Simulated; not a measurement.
## RbVF3: the effect of starting spin order

The system is RbVF3.

```xyz
5
Lattice="4.1820 0.0000 0.0000 0.0000 4.1820 0.0000 0.0000 0.0000 4.1820" Properties=species:S:1:pos:R:3 pbc="T T T"
Rb    0.0000    0.0000    0.0000
V     2.0910    2.0910    2.0910
F     2.0910    0.0000    2.0910
F     0.0000    2.0910    2.0910
F     2.0910    2.0910    0.0000
```

Alike in all runs:

| Item | Value |
| --- | --- |
| Program | unnamed code |
| Task | single point |
| Functional | PBE |
| Potentials or basis | built-in PAW |
| Cutoff | 420 eV (not typed: the program's choice for these potentials) |
| k mesh | 7 × 7 × 7 |
| Occupations | fermi-dirac, width 0.05 eV |

Q: One run gave: energy over the lowest run 309.9 meV/atom; gap on the mesh none; pressure -0.8 GPa; final net moment 0.00 μB; final largest site moment 0.00 μB. Which starting spin order did it use?
A. random
B. fm
C. spin off

A: C.

```csv
starting spin order,spin,starting moments,energy over the lowest run (meV/atom),gap on the mesh (eV),pressure (GPa),final net moment (μB),final largest site moment (μB)
spin off,no spin polarisation,-,309.9,none,-0.8,0.00,0.00
fm,"collinear spin, ferromagnetic start","[0.0, 2.0, 0.0, 0.0, 0.0] μB",0.0,0.87,2.7,3.00,2.23
random,"collinear spin, random start","[0.0, 0.7, 0.0, 0.0, 0.0] μB",0.0,0.87,2.7,3.00,2.23
```

Caveats: odd divisions of the mesh miss points on the zone boundary, where band edges often lie, so the gap on the mesh can be too wide (some runs); an odd number of electrons without spin polarisation forces a metal (some runs); a magnetic or distorted state may lie lower (some runs); semilocal functionals often make such compounds metallic where correlation or magnetic order opens a gap, which also shifts bond lengths (some runs).

A k mesh can miss the band edges.

A gap of «none» marks a metal or a gap under the smearing width.

Time and hardware: 3 timed runs behind this (PBE single point; inputs of 5 atoms) took 1.4 to 4.5 s of wall time each, on 2 threads of Arm Neoverse V1. Launch command: `dft run input.yaml --threads 2 --pin off --max-ram 5632MiB --backend cpu --events-out ev --progress --plain --runs-dir out`. The hosts were shared, so the times are rough. The program was a development build.
